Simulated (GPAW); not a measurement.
Runs of GPAW 26.7.0 on MgSi. It takes space group C2/m (No. 12, monoclinic). Conventional cell: a = 10.661 Å, b = 2.966 Å, c = 4.776 Å, α = 90.00°, β = 110.25°, γ = 90.00°. Si (site symmetry m) has 2 Si at 2.58 Å and 5 Mg at 2.82 to 2.92 Å as nearest neighbours. Mg (site symmetry m) is surrounded by 7 Si at 2.82 to 2.99 Å and 3 Mg at 2.97 to 3.07 Å. The cell comes from a database or a generator and needn't be the stable form of this composition.

| task | level | potentials or basis | k mesh | cutoff (eV) | maxiter | band path | band points | convergence | mesh quality | gap on the mesh (eV) | pressure (GPa) | largest force (eV/Å) |
| --- | --- | --- | --- | --- | --- | --- | --- | --- | --- | --- | --- | --- |
| band structure | PBEsol | PAW data sets generated in the run's folder for this functional, pw | 6 × 6 × 4 | 800 | 150 | XGY,LGZ,NGM,RG | 80 | - | coarse | - | -0.5 | 0.28 |
| band structure | LDA | the program's PAW data sets (release 1.2.1) made for this functional, pw | 6 × 6 × 4 | 800 | 150 | XGY,LGZ,NGM,RG | 80 | - | coarse | - | -2.2 | (a) |
| single point | LDA | the program's PAW data sets (release 1.2.1) made for this functional, pw | 8 × 8 × 5 | 600 | 120 | - | - | default | not flagged | none | (c) | 0.06 |
| single point | PBEsol | PAW data sets generated in the run's folder for this functional, pw | 9 × 9 × 6 | 800 | 150 | - | - | - | not flagged | none | -0.9 | (b) |

Alike in all rows: no spin polarisation; cell as given; smearing fermi-dirac 0.05 eV.

Q: Estimate the missing entries.

A: (a) 0.26; (b) 0.16; (c) -2.8.

Caveats: some runs use coarse meshes; the cutoff is short for stress and forces, so pressures can be off by a GPa or more (some runs).

A k mesh can miss the band edges.

A gap of «none» marks a metal or a gap under the smearing width.

Not every run made on this cell is shown here.

Wall time of the runs with 4 atoms in the input: LDA single point, 49 s; LDA band structure, 4.2 min; PBEsol band structure, 6.9 min; PBEsol single point, 14 min. They ran on one thread of various Arm Neoverse and Intel Xeon processors. The times give a sense of scale, and aren't a controlled comparison. The hosts were shared with other jobs.
